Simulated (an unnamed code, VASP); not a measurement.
Two plane-wave programs on ScAl

File POSCAR:

```
ScAl
1.0
    3.3790994137      0.0000000000      0.0000000000
    0.0000000000      3.3790994137      0.0000000000
    0.0000000000      0.0000000000      3.3790994137
Sc Al
1 1
Direct
    0.5000000000      0.5000000000      0.5000000000
    0.0000000000      0.0000000000      0.0000000000
```

File INCAR.step1:

```
SYSTEM = ScAl
PREC = Accurate ; ENCUT = 520
ISMEAR = 0 ; SIGMA = 0.1
LREAL = .False. ; LASPH = .True.
NELM = 60 ; NBANDS = 14
GGA = PE ; ALGO = Normal
EDIFF = 1E-4 ; LWAVE = .True.
LCHARG = .False.
```

INCAR.step2

```
SYSTEM = ScAl
PREC = Accurate ; ENCUT = 520
EDIFF = 1E-6 ; ISMEAR = 0
SIGMA = 0.1 ; LREAL = .False.
LASPH = .True. ; NELM = 60
ALGO = Normal ; ISIF = 2
LWAVE = .False. ; LCHARG = .False.
METAGGA = R2SCAN ; LMIXTAU = .True.
NBANDS = 14 ; ISTART = 1
```

Contents of KPOINTS:

```
Automatic mesh
0
Gamma
  12 12 12
  0 0 0
```

Input for the unnamed code:

```yaml
crystal:
  lattice:
    - [3.3790994137, 0.0, 0.0]
    - [0.0, 3.3790994137, 0.0]
    - [0.0, 0.0, 3.3790994137]
  atoms:
    - { symbol: Sc, position: [0.5, 0.5, 0.5] }
    - { symbol: Al, position: [0.0, 0.0, 0.0] }
basis:
  ecutwfc: 500
kpoints:
  mp_grid: { grid: [12, 12, 12] }
  band_path:
    path:
      - [[0.0, 0.0, 0.0], [0.0, 0.5, 0.0], [0.5, 0.5, 0.0], [0.0, 0.0, 0.0], [0.5, 0.5, 0.5], [0.0, 0.5, 0.0]]
      - [[0.5, 0.5, 0.5], [0.5, 0.5, 0.0]]
    npoints: 14
hamiltonian:
  xc: r2scan
scf:
  occupations: { method: gaussian, width: 0.1 }
  n_extra_bands: 6
output:
  forces: true
  stress: true
  eigenvalues: true
  populations: true
  dos: { projected: true, de: 0.02, nscf_kmesh: { grid: [18, 18, 18] } }
  bader: true
  write_density: true
  write_potential: true
  elf: true
  volumetric_format: npy
```

Alike in both runs: task single point; functional r2SCAN; k mesh 12 × 12 × 12; occupations gaussian, width 0.1 eV; no spin polarisation.

|  | VASP | unnamed code |
| --- | --- | --- |
| version | VASP 6.6.1 | unnamed code |
| potentials or method | VASP PAW PBE potentials, release 64 (Sc_sv, Al) | scalar-relativistic, plane waves, PAW |
| plane-wave cutoff (eV) | 520 | 500 |
| valence electrons in the cell | 14 | 14 |

```csv
,VASP,unnamed code,unnamed code less VASP
gap on the k mesh at the Fermi level (eV),none,none,-
pressure (GPa),-0.5,-0.7,-0.14
```

A gap of «none» marks a metal or a gap that the smearing closes.

Caveats: the PAW data sets were made with another functional, which shifts forces and pressure a little (VASP).

Run times:

- unnamed code: 16 s of wall time on 1 thread of an Intel Xeon Platinum 8488C (Sapphire Rapids), started by `dft run input.yaml --threads 1 --pin off --max-ram 2560MiB --backend cpu --events-out ev --progress --plain --runs-dir out`.

Each time is that of a single run on a shared host, so it is rough. A run may also have computed things that aren't shown. The unnamed code was a development build.
